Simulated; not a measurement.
## ZnO: Cu on a Zn site

Theory: DFT PBE, scalar-relativistic, plane waves, PAW. Settings: 420 eV cutoff, 2×2×2 k-mesh, Gaussian smearing of 0.01 eV, collinear spin.

Host crystal, relaxed:

```
CELL_PARAMETERS angstrom
5.60847 0.00000 0.00000
0.00000 5.60847 0.00000
0.00000 0.00000 3.27912
ATOMIC_POSITIONS crystal
Zn 0.18168 0.18168 0.50000
Zn 0.81832 0.81832 0.50000
Zn 0.68168 0.31832 0.00000
Zn 0.31832 0.68168 0.00000
O 0.81843 0.18157 0.50000
O 0.18157 0.81843 0.50000
O 0.68157 0.68157 0.00000
O 0.31843 0.31843 0.00000
```

Supercell of 32 atoms, rows in host cell vectors: 1 1 0; 1 -1 0; -1 0 -2. Atoms relax at the host's cell, keeping the symmetry that the supercell leaves at the site. The cell is small, so energies carry finite-size errors of tenths of an eV. The host's Kohn–Sham gap is 0.76 eV. Atoms are taken from and returned to the elements' standard states. Charged cells are corrected for image charges with the computed static dielectric tensor (mean 10.2) and aligned with the host's potential at far atoms (alignment terms reach 0.09 eV; the program doubts the alignment in some charges, where it is up to 0.09 eV). No band-filling term is added, and the Fermi level counts from the host's valence band top.

Defect: Cu on a Zn site at (0.182, 0.182, 0.500) of the host cell.

Question: What is the formation energy of the neutral defect?

Answer: 2.55 eV.

Question: Does the neutral defect carry a moment, and how do its surroundings relax?

Answer: It changes the cell's moment by 1.00 μB. The nearest neighbours before are 2 O at 1.97 Å, 2 O at 2.04 Å; after relaxation the atoms near the site are 2 O at 1.95 Å, 2 O at 2.08 Å, 1 Zn at 2.90 Å; the largest move is 0.06 Å.

Question: Charges +1, 0, -1 were computed. Which is stable where in the gap?

Answer: Among the charges computed the stable one is +1 at the valence band top, changing to 0 at 0.01 eV. In charge -1 the extra carrier would gain by moving to a band edge of the host, so it isn't bound in the gap. In charge +1, 0, -1 the cell has partly filled bands: a level of the defect may be part filled, the carrier may sit in the host's bands, or levels may cross between the k points, so transitions that involve it are doubtful. Without the alignment that the program doubts, the level (+1/0) would lie at 0.00 eV, outside the gap, so these runs don't decide whether the defect changes charge there. Levels between neighbouring charges: (+1/0) 0.01 eV, (0/-1) 1.15 eV.

Cost: 7 of the runs behind this took 5.4 to 97 s of wall time each (median 39 s), on 1 to 4 threads of Intel Xeon Platinum 8259CL (Skylake/Cascade Lake), where recorded. Of these: PBE single point, 5.8 s on 4 threads; PBE relaxation (3 runs), 90 to 97 s each on 4 threads. Launch command of the longest: `dft run input.yaml --threads 4 --pin off --max-ram 10240MiB --backend cpu --events-out ev --progress --plain --runs-dir out`. The times give a sense of scale, and aren't a controlled comparison. Some machines were shared, and the program was a development build.
